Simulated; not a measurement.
# Mo2N (I4_1/amd): further runs

The runs below take Mo2N through relaxation of cell and atoms, with PBE, PBEsol, LDA.

Program: an electronic-structure code. These are calculated values, not measurements. Logs are shortened: lines on timing, memory, paths and dates and some standing lists are left out, and cuts for length are marked.

**1. Starting point**

The structure is tetragonal, space group I4_1/amd (No. 141). The conventional cell has a = 4.200 Å, b = 4.200 Å, c = 8.000 Å, α = 90.00°, β = 90.00°, γ = 90.00°. Mo (site symmetry 2mm) has 3 N at 2.06 to 2.10 Å as nearest neighbours. N (site symmetry -4m2) has 6 Mo at 2.06 to 2.10 Å as nearest neighbours.

**2. Relaxation of cell and atoms, PBE**

Input file input.yaml:

```yaml
crystal:
  lattice:
    - [-2.1, 2.1, 4.0]
    - [2.1, -2.1, 4.0]
    - [2.1, 2.1, -4.0]
  atoms:
    - { symbol: Mo, position: [0.742, 0.742, 0.0] }
    - { symbol: Mo, position: [0.492, 0.992, 0.5] }
    - { symbol: Mo, position: [0.008, 0.508, 0.5] }
    - { symbol: Mo, position: [0.258, 0.258, 0.0] }
    - { symbol: "N", position: [0.75, 0.25, 0.5] }
    - { symbol: "N", position: [0.0, 0.0, 0.0] }
kpoints:
  mp_grid: { grid: [7, 7, 7] }
scf:
  occupations: { method: fermi_dirac, width: 0.05 }
hamiltonian:
  xc: pbe
  pseudopotentials: { kind: all_electron, lapw: { basis_error: 0.002 } }
output:
  forces: true
  stress: true
relax:
  f_tol: 0.02
  max_steps: 60
  cell: {}
```

Potentials or basis: all-electron LAPW, scalar-relativistic.

Launch:

```sh
dft run input.yaml --threads 4 --pin off --max-ram 12288MiB --backend cpu --events-out ev --progress --plain --runs-dir out
```

The log of the run:

```text
Warning: RAYON_NUM_THREADS=4 ignored (pool sized by the plan → 4); use --threads N
The last accepted step is kept in <dir> (removed where the run ends without a failure and the disk answers)
LAPW: plane waves up to 9.672 Å⁻¹, error target 2.0e-3 eV per atom; small_component_spin mean_spin; N in spheres of 0.895 Å, 7 of its electrons in bands, Dirac shells []; Mo in spheres of 1.107 Å, 32 of its electrons in bands, Dirac shells [] (how accurate: hamiltonian.pseudopotentials.lapw.basis_error, Limitations)
Engine: dft, x86_64-unknown-linux-gnu
Pseudopotentials: kind: all_electron
Pseudopotential: Mo, LAPW, valence charge 32, lapw/all_electron/scalar/gaussian/Mo, Koelling and Harmon's equation, gaussian nucleus
Pseudopotential: N, LAPW, valence charge 7, lapw/all_electron/scalar/gaussian/N, Koelling and Harmon's equation, gaussian nucleus
Functional definition: PBE
  parameter kappa = 0.804
  parameter beta = 0.06672455060314922
  exchange = pbe_x(kappa = kappa, mu = beta*pi^2/3)
  correlation = pbe_c(beta = beta)
Crystal: 6 atoms, lattice volume = 70.560 Å³
Basis set: ecut = 356.3963254351456 eV, 1081 PW (Γ), FFT grids on a1+a3, a2+a3, a3, exchange–correlation at level 2
Bands: 86, of which v1, the nominal top of the filled ones, is band 71 counted from 1 (70 counted from 0)
Symmetry: 16 space group operations
Space group: I41/amd (ITA 141), of the structure as read, at distance tolerance 4.1e-5 Å
k-points: 40 of 343
Non-local potential: Mo, projectors of the file, none
Non-local potential: N, projectors of the file, none
Initial density: superposition of atomic densities (chi_scale 0.1, normalization cell, long waves kept (reshape's long-wave potential 0.00 eV rms))
Initial wavefunctions: plane waves of lowest kinetic energy (no species holds an atomic orbital)
Functional: x = pbe(κ = 0.804, μ = 0.2195149727645171), c = pbe(β = 0.06672455060314922)
iter 1 solved again at ethr=1.22e-2 eV; its pass at ethr=1.00e-1 eV (dr2=1.73e1 eV) is discarded
SCF iter   1: F=—  HF=-443700.335992 eV  |F-HF|=—  |Δ(HF+E_count)|=         —  Δρ=1.47e-1  dr2=1.73e1  ethr=1.22e-2  ⟨swp⟩=2.0  Hψ=22352  notcnv=0
preconditioner: auto → Kerker (q_TF=auto, 3.066 Å⁻¹)  [metal: Δε(μ)=0.020 eV  Ē_g=10.500 eV  σ=0.050 eV  W_gap=0.10  n_scr=34 (ndim 8)  ℏωp=25.8 eV  f_vac=0.000  D(μ)=4.42/eV (n_scr^D=36)]
iter 2 solved again at ethr=6.14e-4 eV; its pass at ethr=1.22e-2 eV (dr2=8.72e-1 eV) is discarded
SCF iter   2: F=—  HF=-443693.482363 eV  |F-HF|=—  |Δ(HF+E_count)|=    6.85e0  Δρ=3.59e-2  dr2=8.72e-1  ethr=6.14e-4  ⟨swp⟩=2.0  Hψ=16940  notcnv=0
SCF iter   3: F=—  HF=-443693.340529 eV  |F-HF|=—  |Δ(HF+E_count)|=         —  Δρ=3.58e-2  dr2=1.06e0  ethr=6.14e-4  ⟨swp⟩=2.1  Hψ=10846  notcnv=0
the basis was enlarged: its passes take 382.8 KiB over the memory plan, 4 of 4 planned eigensolver slots
SCF iter   4: F=—  HF=-443693.217190 eV  |F-HF|=—  |Δ(HF+E_count)|=   1.23e-1  Δρ=1.22e-2  dr2=1.17e-1  ethr=6.14e-4  ⟨swp⟩=2.0  Hψ=9333  notcnv=0
SCF iter   5: F=—  HF=-443693.199903 eV  |F-HF|=—  |Δ(HF+E_count)|=   1.73e-2  Δρ=2.79e-3  dr2=5.52e-3  ethr=8.27e-5  ⟨swp⟩=2.0  Hψ=10351  notcnv=0
SCF iter   6: F=—  HF=-443693.197727 eV  |F-HF|=—  |Δ(HF+E_count)|=   2.18e-3  Δρ=9.30e-4  dr2=7.27e-4  ethr=3.89e-6  ⟨swp⟩=2.0  Hψ=10321  notcnv=0
SCF iter   7: F=—  HF=-443693.197559 eV  |F-HF|=—  |Δ(HF+E_count)|=   1.69e-4  Δρ=3.40e-4  dr2=8.69e-5  ethr=5.12e-7  ⟨swp⟩=2.0  Hψ=10321  notcnv=0
SCF iter   8: F=—  HF=-443693.197529 eV  |F-HF|=—  |Δ(HF+E_count)|=   3.03e-5  Δρ=8.78e-5  dr2=9.46e-6  ethr=6.12e-8  ⟨swp⟩=2.0  Hψ=10326  notcnv=0
SCF iter   9: F=—  HF=-443693.197523 eV  |F-HF|=—  |Δ(HF+E_count)|=   5.52e-6  Δρ=4.67e-5  dr2=2.69e-6  ethr=6.66e-9  ⟨swp⟩=2.0  Hψ=10321  notcnv=0
SCF iter  10: F=-443693.197522 eV  HF=-443693.197522 eV  |F-HF|=1.01e-7  |Δ(HF+E_count)|=   7.74e-7  Δρ=8.37e-6  dr2=9.37e-8  ethr=1.89e-9  ⟨swp⟩=2.0  Hψ=10321  notcnv=0
SCF 1 converged in 10 iterations: F = -443693.197522 eV  dr2 = 9.37e-8
relax step   1: F+E_penalty+E_count = -443693.19752217 eV  Δ(F+E_penalty+E_count) = +0.000e0 eV  max|allowed force component| = 4.361e-1 eV/Å  Δτ_max = 0.0000 Å  P = +10.753 GPa  Ω = 70.560 Å³  (10 SCF iters, accepted)
Crystal: 6 atoms, lattice volume = 73.872 Å³
Basis set: ecut = 345.66321034473157 eV, 1081 PW (Γ), FFT grids on a1+a3, a2+a3, a3, exchange–correlation at level 2
Initial density: handed on by an earlier stage of this run
Initial wavefunctions: those handed on with the density
iter 1 solved again at ethr=2.98e-6 eV; its pass at ethr=1.00e-1 eV (dr2=4.22e-3 eV) is discarded
SCF iter   1: F=—  HF=-443693.265070 eV  |F-HF|=—  |Δ(HF+E_count)|=         —  Δρ=2.41e-3  dr2=4.23e-3  ethr=2.98e-6  ⟨swp⟩=3.0  Hψ=17280  notcnv=0
preconditioner: auto → Kerker (q_TF=auto, 3.042 Å⁻¹)  [metal: Δε(μ)=0.015 eV  Ē_g=8.977 eV  σ=0.050 eV  W_gap=0.07  n_scr=34 (ndim 8)  ℏωp=25.2 eV  f_vac=0.000  D(μ)=6.27/eV (n_scr^D=68)]
SCF iter   2: F=—  HF=-443693.260501 eV  |F-HF|=—  |Δ(HF+E_count)|=   4.57e-3  Δρ=8.08e-4  dr2=4.71e-4  ethr=2.98e-6  ⟨swp⟩=2.8  Hψ=10377  notcnv=0
SCF iter   3: F=—  HF=-443693.260266 eV  |F-HF|=—  |Δ(HF+E_count)|=   2.34e-4  Δρ=3.86e-4  dr2=1.22e-4  ethr=3.32e-7  ⟨swp⟩=2.0  Hψ=10327  notcnv=0
SCF iter   4: F=—  HF=-443693.260251 eV  |F-HF|=—  |Δ(HF+E_count)|=   1.57e-5  Δρ=1.62e-4  dr2=1.96e-5  ethr=8.61e-8  ⟨swp⟩=2.0  Hψ=10326  notcnv=0
SCF iter   5: F=—  HF=-443693.260244 eV  |F-HF|=—  |Δ(HF+E_count)|=   6.79e-6  Δρ=6.82e-5  dr2=5.21e-6  ethr=1.38e-8  ⟨swp⟩=2.0  Hψ=10327  notcnv=0
iter 6 solved again at ethr=2.74e-10 eV; its pass at ethr=3.67e-9 eV (dr2=3.89e-7 eV) is discarded
SCF iter   6: F=—  HF=-443693.260243 eV  |F-HF|=—  |Δ(HF+E_count)|=   4.37e-7  Δρ=2.24e-5  dr2=3.89e-7  ethr=2.74e-10  ⟨swp⟩=2.0  Hψ=17372  notcnv=0
SCF iter   7: F=-443693.260243 eV  HF=-443693.260243 eV  |F-HF|=1.40e-8  |Δ(HF+E_count)|=   5.20e-8  Δρ=6.87e-6  dr2=4.07e-8  ethr=2.74e-10  ⟨swp⟩=2.0  Hψ=10326  notcnv=0
SCF 2 converged in 7 iterations: F = -443693.260243 eV  dr2 = 4.07e-8
relax step   2: F+E_penalty+E_count = -443693.26024322 eV  Δ(F+E_penalty+E_count) = -6.272e-2 eV  max|allowed force component| = 1.975e-1 eV/Å  Δτ_max = 0.0006 Å  P = -3.997 GPa  Ω = 73.872 Å³  (7 SCF iters, accepted)
Crystal: 6 atoms, lattice volume = 72.759 Å³
Basis set: ecut = 349.1786217164842 eV, 1081 PW (Γ), FFT grids on a1+a3, a2+a3, a3, exchange–correlation at level 2
iter 1 solved again at ethr=1.44e-6 eV; its pass at ethr=1.00e-1 eV (dr2=2.04e-3 eV) is discarded
SCF iter   1: F=—  HF=-443693.287817 eV  |F-HF|=—  |Δ(HF+E_count)|=         —  Δρ=1.70e-3  dr2=2.21e-3  ethr=1.44e-6  ⟨swp⟩=4.0  Hψ=19559  notcnv=0
preconditioner: auto → Kerker (q_TF=auto, 3.050 Å⁻¹)  [metal: Δε(μ)=0.010 eV  Ē_g=9.073 eV  σ=0.050 eV  W_gap=0.05  n_scr=34 (ndim 8)  ℏωp=25.4 eV  f_vac=0.000  D(μ)=5.78/eV (n_scr^D=68)]
SCF iter   2: F=—  HF=-443693.287430 eV  |F-HF|=—  |Δ(HF+E_count)|=   3.87e-4  Δρ=1.01e-3  dr2=6.06e-4  ethr=1.44e-6  ⟨swp⟩=2.0  Hψ=10328  notcnv=0
SCF iter   3: F=—  HF=-443693.287406 eV  |F-HF|=—  |Δ(HF+E_count)|=   2.35e-5  Δρ=6.47e-4  dr2=4.14e-4  ethr=4.27e-7  ⟨swp⟩=2.0  Hψ=10328  notcnv=0
iter 4 solved again at ethr=2.90e-8 eV; its pass at ethr=2.91e-7 eV (dr2=4.11e-5 eV) is discarded
SCF iter   4: F=—  HF=-443693.287356 eV  |F-HF|=—  |Δ(HF+E_count)|=   4.96e-5  Δρ=1.84e-4  dr2=4.11e-5  ethr=2.90e-8  ⟨swp⟩=2.0  Hψ=17376  notcnv=0
SCF iter   5: F=—  HF=-443693.287344 eV  |F-HF|=—  |Δ(HF+E_count)|=   1.28e-5  Δρ=6.55e-5  dr2=4.58e-6  ethr=2.89e-8  ⟨swp⟩=2.2  Hψ=10342  notcnv=0
[... 36 lines left out ...]
SCF iter   2: F=—  HF=-443693.295166 eV  |F-HF|=—  |Δ(HF+E_count)|=   3.85e-6  Δρ=6.51e-5  dr2=2.51e-6  ethr=6.81e-9  ⟨swp⟩=2.0  Hψ=10332  notcnv=0
SCF iter   3: F=—  HF=-443693.295166 eV  |F-HF|=—  |Δ(HF+E_count)|=   3.11e-7  Δρ=3.82e-5  dr2=1.26e-6  ethr=1.77e-9  ⟨swp⟩=2.0  Hψ=10332  notcnv=0
iter 4 solved again at ethr=5.83e-11 eV; its pass at ethr=8.86e-10 eV (dr2=8.28e-8 eV) is discarded
SCF iter   4: F=-443693.295166 eV  HF=-443693.295166 eV  |F-HF|=3.64e-8  |Δ(HF+E_count)|=   1.74e-7  Δρ=1.02e-5  dr2=8.28e-8  ethr=5.83e-11  ⟨swp⟩=2.0  Hψ=17384  notcnv=0
SCF 6 converged in 4 iterations: F = -443693.295166 eV  dr2 = 8.28e-8
relax step   6: F+E_penalty+E_count = -443693.29516593 eV  Δ(F+E_penalty+E_count) = -5.017e-5 eV  max|allowed force component| = 9.336e-3 eV/Å  Δτ_max = 0.0007 Å  P = +0.081 GPa  Ω = 72.507 Å³  (4 SCF iters, accepted)
Crystal: 6 atoms, lattice volume = 72.518 Å³
Basis set: ecut = 349.9534856646316 eV, 1081 PW (Γ), FFT grids on a1+a3, a2+a3, a3, exchange–correlation at level 2
iter 1 solved again at ethr=4.95e-9 eV; its pass at ethr=1.00e-1 eV (dr2=7.02e-6 eV) is discarded
SCF iter   1: F=—  HF=-443693.295180 eV  |F-HF|=—  |Δ(HF+E_count)|=         —  Δρ=5.51e-5  dr2=3.40e-6  ethr=4.95e-9  ⟨swp⟩=4.0  Hψ=18046  notcnv=0
preconditioner: auto → Kerker (q_TF=auto, 3.052 Å⁻¹)  [metal: Δε(μ)=0.002 eV  Ē_g=9.069 eV  σ=0.050 eV  W_gap=0.01  n_scr=34 (ndim 8)  ℏωp=25.4 eV  f_vac=0.000  D(μ)=4.93/eV (n_scr^D=60)]
SCF iter   2: F=—  HF=-443693.295178 eV  |F-HF|=—  |Δ(HF+E_count)|=   2.54e-6  Δρ=3.17e-5  dr2=9.45e-7  ethr=2.39e-9  ⟨swp⟩=2.0  Hψ=10332  notcnv=0
SCF iter   3: F=—  HF=-443693.295178 eV  |F-HF|=—  |Δ(HF+E_count)|=   1.08e-7  Δρ=1.96e-5  dr2=5.33e-7  ethr=6.66e-10  ⟨swp⟩=2.0  Hψ=10332  notcnv=0
iter 4 solved again at ethr=2.83e-11 eV; its pass at ethr=3.75e-10 eV (dr2=4.03e-8 eV) is discarded
SCF iter   4: F=-443693.295178 eV  HF=-443693.295178 eV  |F-HF|=3.15e-8  |Δ(HF+E_count)|=   7.60e-8  Δρ=5.80e-6  dr2=4.02e-8  ethr=2.83e-11  ⟨swp⟩=2.0  Hψ=17384  notcnv=0
SCF 7 converged in 4 iterations: F = -443693.295178 eV  dr2 = 4.02e-8
relax step   7: F+E_penalty+E_count = -443693.29517754 eV  Δ(F+E_penalty+E_count) = -1.161e-5 eV  max|allowed force component| = 2.742e-3 eV/Å  Δτ_max = 0.0004 Å  P = +0.016 GPa  Ω = 72.518 Å³  (4 SCF iters, accepted)
iter 1 solved again at ethr=6.45e-11 eV; its pass at ethr=1.00e-1 eV (dr2=9.15e-8 eV) is discarded
SCF iter   1: F=—  HF=-443693.295209 eV  |F-HF|=—  |Δ(HF+E_count)|=         —  Δρ=3.32e-5  dr2=6.36e-8  ethr=6.45e-11  ⟨swp⟩=5.0  Hψ=24751  notcnv=0  reapply=19
SCF iter   2: F=-443693.295211 eV  HF=-443693.295211 eV  |F-HF|=7.60e-7  |Δ(HF+E_count)|=   1.07e-6  Δρ=1.74e-5  dr2=3.87e-8  ethr=4.48e-11  ⟨swp⟩=3.0  Hψ=10637  notcnv=0
SCF 8 converged in 2 iterations: F = -443693.295211 eV  dr2 = 3.87e-8
relax step   8: F+E_penalty+E_count = -443693.29521129 eV  Δ(F+E_penalty+E_count) = -3.375e-5 eV  max|allowed force component| = 2.778e-3 eV/Å  Δτ_max = 0.0000 Å  P = +0.017 GPa  Ω = 72.518 Å³  stress off target by 3.78e-2 GPa  SCF on the basis re-selected at this cell (its energy is not comparable with the rows above)  (2 SCF iters)
basis re-selected at this cell: Δ(F+E_penalty+E_count) = -3.375e-5 eV, ΔP = +0.001 GPa vs the last step (what re-selecting the basis moved, after the strain that the cell walked since its last selection, with what the two solves' SCF thresholds leave and, on support functions, any second-order correction that the steps lacked; it is no measure of the basis error at this ecutwfc). This SCF's stress stands 3.78e-2 GPa from its target on what of the cell is left free (relax.cell.stress_tol is 5.00e-2 GPa) and its largest allowed force component is 2.78e-3 eV/Å (relax.f_tol is 2.00e-2 eV/Å): within both
SCF converged after 2 iterations
Free energy (F): -443693.295211 eV
Harris-Foulkes:  -443693.295211 eV  (|F-HF|=7.60e-7)
Internal energy: -443693.255891 eV  (E = F + TS)
E sigma→0 (E₀):  -443693.275551 eV
Entropy (-TS):   -0.039321 eV (-6.553 meV/atom)
Fermi energy:    22.885121 eV
--- Per-component energies (eV) ---
  E_band       = -21365.432812
  E_kinetic    = 459684.936634
  E_xc         = -13860.882927
  E_electrostatic = -889517.309598  (all electrons and nuclei)
  E_smearing   = -0.039321  (= −TS)
  E_closure    = 0.000000  (closes the sum)
  E_atoms      = -443631.177928  (free atoms, spherical and without spin; not in F)
  Σ components = -443693.295211   (vs F -443693.295211, Δ=0.00e0)
  Basis errors (estimates in eV, not in F): energy 8.3e-4 per atom: plane waves 7.6e-4 (4.4e-4 summed), levels above the bands 5.2e-60, relativity 2.9e-8, radial functions 7.0e-5, core shells 6.4e-10; eigenvalues (radial functions only) 2.0e-6; not estimated: angular momenta, meshes, grids; target (lapw.basis_error) 2.0e-3; muffin-tin radii N 0.903 Å, Mo 1.117 Å
--- Forces (eV/Å), atoms counted from 1 ---
  atom   1  Mo     0.00000000     0.00000000    -0.00277770
  atom   2  Mo     0.00000000     0.00000000    -0.00277770
  atom   3  Mo    -0.00000000    -0.00000000     0.00277770
  atom   4  Mo    -0.00000000     0.00000000     0.00277770
  atom   5  N      0.00000000     0.00000000    -0.00000000
  atom   6  N     -0.00000000     0.00000000     0.00000000
  max |Σ_I F_I| component: 4.87e-17 eV/Å
--- Stress (GPa, compression-positive) ---
        0.006301       0.000000      -0.000000
        0.000000       0.006301       0.000000
       -0.000000       0.000000       0.037845
  P = ⅓ Tr σ = 0.0168 GPa (0.168 kbar)
--- Relaxed structure (7 steps of the walk, 7 accepted, 1 SCFs on fresh bases) ---
  F+E_penalty+E_count = -443693.29521129 eV   max|allowed force component| = 2.778e-3 eV/Å   (the final SCF, on the basis selected at the relaxed cell)
  cell:  # Å, volume = 72.5175 Å³
    - [-2.1309560397707648, 2.1309560397707648, 3.992399023581133]
    - [2.1309560397707648, -2.1309560397707648, 3.992399023581133]
    - [2.1309560397707648, 2.1309560397707648, -3.992399023581133]
  atoms:
    - { symbol: Mo, position: [0.7376996561297162, 0.7376996561297162, -6.902343564628862e-34] }
    - { symbol: Mo, position: [0.4876996561297161, 0.9876996561297161, 0.5] }
    - { symbol: Mo, position: [0.012300343870283937, 0.5123003438702839, 0.5] }
    - { symbol: Mo, position: [0.26230034387028406, 0.26230034387028406, 6.874632862450835e-34] }
    - { symbol: N, position: [0.7500000000000002, 0.25, 0.5000000000000001] }
    - { symbol: N, position: [1.490777987167569e-19, 1.4907779871675686e-19, 1.325509820355798e-35] }
```

It took 3.5 min on 4 threads of Intel Xeon at 2.50GHz (Skylake/Cascade Lake), shared host; peak memory 0.87 GiB.

Results:

```
Free energy                            : -443693.2952 eV
Relaxed volume                         : 12.09 Å³/atom
Relaxed cell                           : a = 5.002 Å, b = 5.002 Å, c = 5.002 Å, α = 129.57°, β = 129.57°, γ = 74.09°
Space group after relaxing (to 0.05 Å) : I4_1/amd (No. 141)
Energy gained by relaxing              : 16.3 meV/atom
Ionic steps                            : 8
Pressure after relaxing                : 0.0 GPa
```

Forces on the atoms (eV/Å):
```
Mo   0.000  0.000 -0.003
Mo   0.000  0.000 -0.003
Mo   0.000  0.000  0.003
Mo   0.000  0.000  0.003
N    0.000  0.000  0.000
N    0.000  0.000  0.000
```

The path:
| step | energy change (eV) | largest force (eV/Å) | volume (Å³) |
| --- | --- | --- | --- |
| 1 | 0.0000 | 0.4361 | 70.56 |
| 2 | -0.0627 | 0.1976 | 73.87 |
| 3 | -0.0898 | 0.1836 | 72.76 |
| 4 | -0.0963 | 0.0340 | 72.22 |
| 5 | -0.0976 | 0.0139 | 72.49 |
| 6 | -0.0976 | 0.0093 | 72.51 |
| 7 | -0.0977 | 0.0027 | 72.52 |
| 8 | -0.0977 | 0.0028 | 72.52 |

Final structure:
```
Mo N
1.0
    -2.13096    2.13096    3.99240
     2.13096   -2.13096    3.99240
     2.13096    2.13096   -3.99240
Mo N
4 2
Direct
  0.73770 0.73770 0.00000
  0.48770 0.98770 0.50000
  0.01230 0.51230 0.50000
  0.26230 0.26230 0.00000
  0.75000 0.25000 0.50000
  0.00000 0.00000 0.00000
```

Caveat: the k mesh is thin for a metal, which can move the energy by tens of meV per atom. PBE usually gives volumes a little too large and moduli too small.

**3. Relaxation of cell and atoms, PBEsol**

input.yaml: that of step 2 with these lines changed.

```diff
@@ -17,3 +17,3 @@
 hamiltonian:
-  xc: pbe
+  xc: pbesol
   pseudopotentials: { kind: all_electron, lapw: { basis_error: 0.002 } }
```

Potentials or basis: all-electron LAPW, scalar-relativistic.

Launch:

```sh
dft run input.yaml --threads 4 --pin off --max-ram 12288MiB --backend cpu --events-out ev --progress --plain --runs-dir out
```

It took 2.9 min on 4 threads of Intel Xeon at 2.50GHz (Skylake/Cascade Lake), shared host; peak memory 0.88 GiB.

The run converged. Its results:

* Free energy: -443448.9442 eV
* Relaxed volume: 11.75 Å³/atom
* Relaxed cell: a = 4.955 Å, b = 4.955 Å, c = 4.955 Å, α = 129.58°, β = 129.58°, γ = 74.09°
* Space group after relaxing (to 0.05 Å): I4_1/amd (No. 141)
* Energy gained by relaxing: 3.8 meV/atom
* Ionic steps: 6
* Pressure after relaxing: 0.0 GPa

Step by step:
| step | energy change (eV) | largest force (eV/Å) | volume (Å³) |
| --- | --- | --- | --- |
| 1 | 0.0000 | 0.2701 | 70.56 |
| 2 | -0.0192 | 0.1285 | 70.38 |
| 3 | -0.0228 | 0.0081 | 70.43 |
| 4 | -0.0229 | 0.0031 | 70.50 |
| 5 | -0.0229 | 0.0015 | 70.50 |
| 6 | -0.0230 | 0.0014 | 70.50 |

Final structure:
```
CELL_PARAMETERS angstrom
-2.11090 2.11090 3.95538
2.11090 -2.11090 3.95538
2.11090 2.11090 -3.95538
ATOMIC_POSITIONS crystal
Mo 0.73780 0.73780 0.00000
Mo 0.48780 0.98780 0.50000
Mo 0.01220 0.51220 0.50000
Mo 0.26220 0.26220 0.00000
N 0.75000 0.25000 0.50000
N 0.00000 0.00000 0.00000
```

Caveat: the k mesh is thin for a metal, which can move the energy by tens of meV per atom.

**4. Relaxation of cell and atoms, LDA**

input.yaml: that of step 3 with these lines changed.

```diff
@@ -17,3 +17,3 @@
 hamiltonian:
-  xc: pbesol
+  xc: lda
   pseudopotentials: { kind: all_electron, lapw: { basis_error: 0.002 } }
```

Launch:

```sh
dft run input.yaml --threads 4 --pin off --max-ram 12288MiB --backend cpu --events-out ev --progress --plain --runs-dir out
```

Run time: 3.2 min. Hardware: 4 threads of Intel Xeon at 2.50GHz (Skylake/Cascade Lake), shared host; peak memory 0.86 GiB.

The run converged. Its results:

```
Free energy                            : -443222.1075 eV
Relaxed volume                         : 11.56 Å³/atom
Relaxed cell                           : a = 4.929 Å, b = 4.929 Å, c = 4.929 Å, α = 129.57°, β = 129.57°, γ = 74.10°
Space group after relaxing (to 0.05 Å) : I4_1/amd (No. 141)
Energy gained by relaxing              : 5.7 meV/atom
Ionic steps                            : 6
Pressure after relaxing                : 0.0 GPa
```

Forces in eV/Å, atoms in the order of the input:
```
Mo   0.000  0.000 -0.002
Mo   0.000  0.000 -0.002
Mo   0.000  0.000  0.002
Mo   0.000  0.000  0.002
N    0.000  0.000  0.000
N    0.000  0.000  0.000
```

The path:
```tsv
step	energy change (eV)	largest force (eV/Å)	volume (Å³)
1	0.0000	0.1881	70.56
2	-0.0177	0.0058	68.36
3	-0.0315	0.1000	69.35
4	-0.0338	0.0072	69.38
5	-0.0339	0.0021	69.37
6	-0.0339	0.0021	69.37
```

Final structure:
```cif
data_structure
_symmetry_space_group_name_H-M 'P 1'
_symmetry_Int_Tables_number 1
_cell_length_a 4.9285
_cell_length_b 4.9285
_cell_length_c 4.9285
_cell_angle_alpha 129.568
_cell_angle_beta 129.568
_cell_angle_gamma 74.098
_cell_volume 69.37
loop_
_atom_site_label
_atom_site_type_symbol
_atom_site_fract_x
_atom_site_fract_y
_atom_site_fract_z
_atom_site_occupancy
Mo1 Mo 0.73775 0.73775 0.00000 1
Mo2 Mo 0.48775 0.98775 0.50000 1
Mo3 Mo 0.01225 0.51225 0.50000 1
Mo4 Mo 0.26225 0.26225 0.00000 1
N1 N 0.75000 0.25000 0.50000 1
N2 N 0.00000 0.00000 0.00000 1
```

Caveat: the k mesh is thin for a metal, which can move the energy by tens of meV per atom. LDA usually gives volumes a few per cent too small.

**5. Summary**

```csv
level,pressure (GPa),relaxed volume (Å³/atom)
PBE,0.0,12.09
PBEsol,0.0,11.75
LDA,0.0,11.56
```

Alike in all rows: task relaxation of cell and atoms; potentials or basis all-electron LAPW, scalar-relativistic; no spin polarisation; cell relaxed; k mesh 7 × 7 × 7; smearing fermi-dirac 0.05 eV; basis error allowed 0.002 eV/atom.

Caveats: the k mesh is thin for a metal, which can move the energy by tens of meV per atom.

Compare energies only between runs with the same functional and basis.
